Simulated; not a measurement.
# Calculated In-113 nuclear quadrupole resonance for In2O3

Cell: a Materials Project structure (computed, not necessarily an observed phase), taken as it stands.

Space group R-3c:H (No. 167); a = 5.5162, c = 14.5911 Å, γ = 120.00°.

| site | Wyckoff | site symmetry | x | y | z |
| --- | --- | --- | --- | --- | --- |
| In | 12c | 3. | 0.0000 | 0.0000 | 0.1429 |
| O | 18e | .2 | 0.6298 | 0.9632 | 0.9167 |

One atom of each set is listed; the run and its k-mesh use a cell of 10 atoms with edges of 5.81, 5.81, 5.81 Å.

Level of theory: DFT, r2SCAN, plane waves and PAW, scalar-relativistic, 500 eV cutoff, Γ-centred 6×6×6 k-points, Fermi–Dirac smearing 0.01 eV.

In-113: I = 9/2, Q = 761.0 mb (year-2017 value). Static lattice, zero field.

**Question.** At which frequencies do the In-113 NQR lines lie?

**Answer.** For I = 9/2 and η = 0 the lines are |C_Q|/24 times 1, 2, 3 and 4; η shifts the lowest up most.

```csv
site,atoms,V_zz (10²¹ V/m²),C_Q (MHz),η,line frequencies (MHz)
In,4,4.48,82.4,0.00,"3.43, 6.87, 10.3, 13.7"
```

**Question.** And for ¹¹⁵In (I = 9/2, Q = 772.0 mb) on In?

**Answer.** C_Q scales with Q to 83.6 MHz, with lines at 3.48, 6.96, 10.4, 13.9 MHz.

An axis of threefold or higher order runs through In, so V_zz lies along it and η is zero.

Without spin–orbit coupling (the program notes it for In) the gradients can shift by some per cent, and by up to a factor of two, as the program warns.

Cost: the run behind this (10 atoms in its input) took 38 s (wall time) on one thread of Arm Neoverse V2, with a peak memory of 0.87 GiB. The command was `dft run input.yaml --threads 1 --pin off --max-ram 3072MiB --backend cpu --events-out ev --progress --plain --runs-dir out`. The host was shared with other jobs. The program was a development build.
